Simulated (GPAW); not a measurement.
Runs of GPAW 26.7.0 on Zr. It takes space group P6_3/mmc (No. 194, hexagonal). Conventional cell: a = 3.232 Å, b = 3.232 Å, c = 5.147 Å, α = 90.00°, β = 90.00°, γ = 120.00°. Zr (site symmetry -6m2) is surrounded by 12 Zr at 3.18 to 3.23 Å. 

```tsv
task	level	potentials or basis	cell	k mesh	cutoff (eV)	smearing	kernel	response ecut	response k mesh	response bands	data set	gap on the mesh (eV)	pressure (GPa)	relaxed volume (Å³/atom)
eps q	PBE	JTH PAW 2.0, PBE, pw	as given	8 × 8 × 4	450	fermi-dirac 0.05 eV	RPA	60 eV	13 × 13 × 7	32	Zr jth	none	-	-
single point	PBE	GPAW PAW data sets (gpaw-data 1.2.1), pw	as given	9 × 9 × 5	600	gaussian 0.016 eV	-	-	-	-	-	none	0.2	-
relaxation of cell and atoms	BLYP+D4	PAW data sets generated in the run's folder for this functional, pw	relaxed	9 × 9 × 5	600	fermi-dirac 0.05 eV	-	-	-	-	-	none	-0.1	23.42
band structure	BLYP	PAW data sets generated in the run's folder for this functional, pw	as given	9 × 9 × 5	600	fermi-dirac 0.05 eV	-	-	-	-	-	-	(a)	-
relaxation of cell and atoms	PBE+D3(BJ)	GPAW PAW data sets (gpaw-data 1.2.1), pw	relaxed	9 × 9 × 5	600	fermi-dirac 0.05 eV	-	-	-	-	-	none	0.0	22.38
```

Alike in all rows: no spin polarisation.

**Question.** Estimate the missing entries.

**Answer.** (a) 3.2.

Caveats: the real-space grid changes only in steps as the cell moves (some runs); pairwise dispersion overbinds metals, which lowers pressure and volume (some runs); the program truncates these outside data sets (some runs); response on these states lacks terms of the Hamiltonian (some runs).

A k mesh can miss the band edges, and the runs leave out spin-orbit coupling on Zr.

A gap of «none» marks a metal or a gap under the smearing width.

Not every run made on this cell is shown here.

Timing: 5 timed runs behind this (inputs of 2 atoms) needed 22 s to 7.7 min of wall time each (median 2.9 min), on one thread of Arm Neoverse V1 or Arm Neoverse V2. Of these: PBE single point, 22 s; BLYP band structure, 73 s; BLYP+D4 cell relaxation, 2.9 min; PBE+D3(BJ) cell relaxation, 3.1 min. This isn't a like-for-like benchmark. The hosts were shared with other jobs, which can slow a run.
